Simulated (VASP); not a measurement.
Runs of VASP 6.6.1 on BiClO. The structure is tetragonal, space group P4/nmm (No. 129). The conventional cell has a = 3.886 Å, b = 3.886 Å, c = 7.349 Å, α = 90.00°, β = 90.00°, γ = 90.00°. Around Bi (site symmetry 4mm) lie 4 O at 2.31 Å. Cl (site symmetry 4mm) is surrounded by 5 Bi at 3.06 to 3.50 Å and 4 O at 3.24 Å and 4 Cl at 3.50 Å. O (site symmetry -4m2) has 4 Bi at 2.31 Å as nearest neighbours. 

```tsv
task	level	cell	cutoff (eV)	smearing	gap on the mesh (eV)	pressure (GPa)	relaxed volume (Å³/atom)	largest force (eV/Å)
relaxation of cell and atoms	PBEsol+rVV10	relaxed	600	fermi-dirac 0.05 eV	2.54	0.0	18.19	-
relaxation of cell and atoms	RPBE+D3(BJ)	relaxed	600	fermi-dirac 0.05 eV	2.85	0.0	16.30	-
relaxation of cell and atoms	revPBE+D4	relaxed	600	fermi-dirac 0.05 eV	2.73	0.0	18.52	0.01
single point	PBE	as given	520	gaussian 0.014 eV	2.63	4.2	-	0.39
relaxation of cell and atoms	revPBE+D3(BJ)	relaxed	600	fermi-dirac 0.05 eV	2.75	0.0	18.45	0.01
relaxation of cell and atoms	RPBE+D3	relaxed	600	fermi-dirac 0.05 eV	2.66	0.0	(b)	0.01
relaxation of cell and atoms	revPBE+D3	relaxed	600	fermi-dirac 0.05 eV	2.66	0.0	(a)	0.01
relaxation of cell and atoms	PBEsol+D4	relaxed	600	fermi-dirac 0.05 eV	2.59	0.0	17.89	0.01
```

Alike in all rows: potentials or basis VASP PAW PBE potentials, release 64 (Bi_d, Cl, O); no spin polarisation; k mesh 7 × 7 × 4.

Question: Fill in the values left out.

Answer: (a) 19.44; (b) 19.68.

Caveats: spin-orbit coupling is left out, which as a rule narrows the gap of such compounds by several tenths of an eV; an odd mesh through Γ misses points on the zone boundary, where band edges often lie; the PAW data sets were made with another functional, which shifts forces and pressure a little (some runs); the volume moved by -12 % from the deposited cell, more than functionals usually miss (some runs).

A k mesh can miss the band edges, and the runs leave out spin-orbit coupling on Bi.

Timing: 8 timed runs behind this (inputs of 6 atoms) needed 59 s to 14 min of wall time each (median 11 min), on one MPI rank of AMD EPYC 9R14 (Zen 4). Of these: PBE single point, 59 s; revPBE+D3(BJ) cell relaxation, 9.2 min; revPBE+D4 cell relaxation, 9.9 min; revPBE+D3 cell relaxation, 12 min; RPBE+D3(BJ) cell relaxation, 12 min; PBEsol+D4 cell relaxation, 13 min. Launch command: `mpirun -np 1 vasp_std > vasp.out`. This isn't a like-for-like benchmark. The hosts were shared with other jobs, which can slow a run.
